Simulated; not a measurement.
## Compressing BiF3: a fit and a missing row

BiF3, Fm-3m, a = 5.751 Å. The structure is a COD entry; whether it is the stable form wasn't checked. The program: PBE+D3(BJ), PAW, 420 eV, Γ-centred 8×8×8 mesh on 4 atoms, Gaussian smearing 0.02 eV; no spin polarisation. Symmetry fixes shape and atoms, so the cell is only scaled; pressure is positive in compression.

| V (Å³/atom) | P (GPa) |
| --- | --- |
| 10.460 | 22.92 |
| 10.817 | 15.64 |
| 11.173 | ? |
| 11.530 | 4.34 |
| 11.886 | -0.02 |
| 12.243 | -3.69 |
| 12.600 | -6.78 |
| 13.075 | -10.13 |

Question: Take V0 = 11.886 Å³/atom, count pressures from its P0 = -0.02 GPa, fit the third-order Birch–Murnaghan form to the other rows, and predict the missing pressure.

Answer: With the Eulerian strain f = ½[(V0/V)^(2/3) − 1] and y = (P − P0)/[3f(1 + 2f)^(5/2)], the form is the line y = B0 + 1.5 B0 (B0′ − 4) f. Rows (f, y): 0.04447, 139.0; 0.03242, 137.6; 0.01024, 134.9; -0.00977, 131.5; -0.01907, 130.2; -0.03079, 128.3. Means f = 0.004583, y = 133.58; Σ(Δf)² = 0.004415, ΣΔfΔy = 0.6321; the slope is their ratio. y = 132.9 + 143.2 f GPa, so B0 = 132.9 GPa and B0′ = 4 + 2 × (143.2)/(3 × 132.9) = 4.72. At V = 11.173, f = 0.02105, y = 135.91 and P = 9.50 GPa. The run gave 9.50 GPa, the same to the digits shown.

Spin–orbit coupling is left out, which can shift energies with elements as heavy as these.

Wall time of the runs with 4 atoms in the input, where recorded: PBE+D3(BJ) single point (7 runs), 1.4 to 1.6 s each; PBE+D3(BJ) cell relaxation, 11 s. They ran on one thread of Arm Neoverse V2. Each time covers all that its run computed. The hosts were shared with other jobs. The program was a development build.
